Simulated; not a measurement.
## Calculated ¹⁷O NMR of the central transition for TeH6O6

Cell: a computed structure from the Materials Project (it need not be an observed phase), atoms as given.

```xyz
13
Lattice="5.5675 0.0000 0.0000 -2.5475 4.9677 0.0000 -2.7014 -1.6306 4.7454" Properties=species:S:1:pos:R:3 pbc="T T T"
Te    0.0537    0.0200    0.0014
H     2.3449    0.5869    3.7026
H     2.2576    0.5490    1.0489
H     1.7882    2.8617    2.7385
H    -2.0494    2.6940    0.9736
H    -1.8643    2.6370    3.8665
H    -1.0532    0.9973    2.0220
O    -2.5531   -0.1105    3.5222
O     1.3301    0.8378    1.2076
O    -3.7630    2.5368    3.6748
O    -2.6314    3.4589    1.2037
O    -0.9286    2.5091    3.5726
O     4.2326    0.9171    1.0709
```

Atoms are numbered from 1 in the order listed; like atoms form one site, named after its first atom.

The numbers come from a DFT calculation (r2SCAN, plane waves and PAW, scalar-relativistic, 500 eV cutoff, Γ-centred 6×5×5 k-points, Fermi–Dirac smearing 0.02 eV).

¹⁷O has I = 5/2 and Q = -25.58 mb (Pyykkö 2018); at 7.05 T its Larmor frequency is ν₀ = 40.7 MHz. Only the quadrupole interaction is simulated: positions count from each site's isotropic chemical shift, and J coupling is left out, as are shift anisotropy and dipolar coupling, which fast spinning averages.

(1) Give C_Q, η, the quadrupolar product P_Q = |C_Q|(1 + η²/3)^½, the second-order isotropic shift and the breadth of the pattern (fast magic-angle spinning) for each O site.

## Answers

(1) 

| site | first shell | C_Q (MHz) | η | P_Q (MHz) | δ_QIS (ppm) | breadth (kHz) |
| --- | --- | --- | --- | --- | --- | --- |
| O8 | 1 H at 0.98 Å, 1 Te at 1.94 Å, angle 114° | 9.39 | 0.78 | 10.3 | -385 | 35.6 |
| O9 | 1 H at 0.98 Å, 1 Te at 1.94 Å, angle 113° | 9.43 | 0.77 | 10.3 | -386 | 35.8 |
| O10 | 1 H at 0.99 Å, 1 Te at 1.97 Å; also 2 H at 1.91–2.02 Å | 8.32 | 0.81 | 9.19 | -306 | 28.2 |
| O11 | 1 H at 0.99 Å, 1 Te at 1.95 Å; also 1 H at 2.01 Å | 9.69 | 0.71 | 10.5 | -396 | 37.0 |
| O12 | 1 H at 0.99 Å, 1 Te at 1.95 Å, angle 113° | 9.68 | 0.70 | 10.4 | -394 | 36.9 |
| O13 | 1 H at 1.00 Å, 1 Te at 1.97 Å; also 2 H at 1.92–2.01 Å | 8.36 | 0.81 | 9.24 | -309 | 28.5 |

δ_QIS = −(ν_Q²/30ν₀²)[I(I+1) − 3/4](1 + η²/3) × 10⁶ ppm with ν_Q = 3|C_Q|/[2I(2I−1)]; it falls as 1/B₀² in ppm, and the breadth as 1/B₀ in kHz.

The broadest static pattern spans 118 kHz. The table holds for spinning faster than that; slower spinning leaves sidebands.

At O11 and O12 V_zz stands upright on the plane of its two bonds (within 2°) in each case.

At this cell the principal stresses reach 6 GPa in size with r2SCAN, which can matter for small gradients. The largest force is 0.8 eV/Å, so the atoms aren't at the calculated equilibrium and relaxing them would move these values. Without spin–orbit coupling the gradients at and beside Te can be off by some per cent, at some sites by more.

The run behind this (13 atoms in its input) took 2 min on one thread of Arm Neoverse V1. Command: `dft run input.yaml --threads 1 --pin off --max-ram 2560MiB --backend cpu --events-out ev --progress --plain --runs-dir out`. The host was shared with other jobs. The program was a development build.
